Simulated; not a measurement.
**A plane-wave run on FeBr$_{2}$**

Input file of the program:

```yaml
crystal:
  lattice:
    - [3.788328, 0.0, 0.0]
    - [-1.894164, 3.28079, 0.0]
    - [0.0, 0.0, 6.249937]
  atoms:
    - { symbol: Fe, position: [0.0, 0.0, 0.0] }
    - { symbol: Br, position: [0.33333, 0.66667, 0.25] }
    - { symbol: Br, position: [0.66667, 0.33333, 0.75] }
  symmetry: { tolerance: 0.0003 }
kpoints:
  mp_grid: { grid: [10, 10, 6], shift: [0, 0, 0] }
  band_path:
    path:
      - [0.0, 0.0, 0.0]
      - [0.5, 0.0, 0.0]
      - [0.33333333, 0.33333333, 0.0]
      - [0.0, 0.0, 0.0]
      - [0.0, 0.0, 0.5]
      - [0.5, 0.0, 0.5]
      - [0.33333333, 0.33333333, 0.5]
      - [0.0, 0.0, 0.5]
      - [0.5, 0.0, 0.5]
      - [0.5, 0.0, 0.0]
      - [0.33333333, 0.33333333, 0.5]
    npoints: 6
magnetization:
  spin_polarized: false
scf:
  occupations: { method: fermi_dirac }
  lower_state_search: "off"
  max_iter: 200
hamiltonian:
  pseudopotentials: { kind: paw }
  xc: pbe
basis:
  ecutwfc: 420
  fft_grid_basis: typed
output:
  forces: true
  stress: true
  eigenvalues: true
  bader: true
  populations: true
  elf: true
  write_potential: true
  volumetric_format: npy
  dos:
    e_range: [-12, 8]
    de: 0.05
    projected: { site_lists: { Br: [Br], Fe: [Fe] } }
checkpoint:
  read: saved_state
```

The run starts from an earlier solution of this cell. 

Parts of the output:

```
Warning: the atoms were moved onto the symmetric positions of the space group found under crystal.symmetry.tolerance 3.0e-4 (fractional; no operation is sought that the atoms, as they stand in a round, miss by more than twice it, and no atom is moved by as much as it), and the run uses the moved positions.
Pseudopotentials: kind: paw
Pseudopotential: Fe, paw, valence charge 16, recommended cutoff 420 eV (normal), Fe.paw
Pseudopotential: Br, paw, valence charge 7, recommended cutoff 420 eV (normal), Br.paw
Functional definition: PBE
  exchange = pbe_x(kappa = kappa, mu = beta*pi^2/3)
  correlation = pbe_c(beta = beta)
Crystal: 3 atoms, lattice volume = 77.679 Å³
Basis set: ecut = 420 eV, 1521 PW (Γ), exchange–correlation on 54×54×90 points (8 copies of the dense FFT grid, shifted against one another)
Bands: 19, of which v1, the nominal top of the filled ones, is band 15 counted from 1 (14 counted from 0)
Symmetry: 12 space group operations
Space group: P-3m1 (ITA 164), of the structure as read, at distance tolerance 1.3e-3 Å
k-points: 72 of 600
Initial density: read from a saved state, or passed on in memory by an earlier SCF of this step, an earlier step, the calling program or the single point that the run made first
Functional: x = pbe(κ = 0.804, μ = 0.2195), c = pbe(β = 0.0667)
SCF iter   1: F=—  Δρ=4.89e-4  dr2=1.15e-4
SCF iter   2: F=—  Δρ=6.52e-4  dr2=1.44e-4
SCF iter   3: F=—  Δρ=1.33e-4  dr2=4.16e-6
SCF iter   4: F=—  Δρ=6.77e-5  dr2=1.48e-6
SCF iter   5: F=-10046.6034 eV  Δρ=1.20e-5  dr2=5.58e-8
Free energy (F): -10046.6034 eV
Harris-Foulkes:  -10046.6034 eV  (|F-HF|=8.43e-8)
Internal energy: -10046.4772 eV  (E = F + TS)
E sigma→0 (E₀):  -10046.5403 eV
Entropy (-TS):   -0.1262 eV (-42.068 meV/atom)
Fermi energy:    5.7447 eV
--- Per-component energies (eV) ---
  E_band       = -426.1902
  E_kinetic    = 607.4019
  E_local      = -4293.5857  (includes V_loc(G=0)·N_el)
  E_nonlocal   = 366.6037
  E_hartree    = 1785.7505
  E_xc         = -640.4753
  E_vxc        = -350.5385  (∫ρ·V_xc dr)
  E_paw        = -5863.1675  (= ΣΔE_a)
  E_vpaw       = -327.5669  (= ΣTr[D̂ρ^β])
  E_aug_tail   = 0.0009  (compensation charges beyond the density's cutoff)
  E_ewald      = -2009.0057
  E_smearing   = -0.1262  (= −TS)
--- Forces (eV/Å), atoms counted from 1 ---
  atom   1  Fe     0.0000     0.0000     0.0000
  atom   2  Br     0.0000     0.0000    -1.7859
  atom   3  Br     0.0000     0.0000     1.7859
--- Stress (GPa, compression-positive) ---
       -8.0136       0.0000       0.0000
        0.0000      -8.0136       0.0000
        0.0000       0.0000      -9.9819
  P = ⅓ Tr σ = -8.6697 GPa (-86.697 kbar)
--- Löwdin populations: 3 sites ---
  site symbol       q [e]
     0     Fe     15.4043
     1     Br      7.2195
     2     Br      7.2195
  spilling = 0.0052 (of n_electrons = 30.0000)
--- Bader charges: 3 sites ---
  site symbol  charge [e]  shift [e]
     0     Fe      0.8436     0.0083
     1     Br     -0.4218     0.0041
     2     Br     -0.4218     0.0041
```

Origin: a database entry at a rescaled volume. Caveats: no spin polarisation, so a magnetic state may lie lower; atoms or cell far from equilibrium.

Cost: the run behind this (3 atoms in its input) took 25 s of wall time on one thread (processor not recorded). The program was a development build.
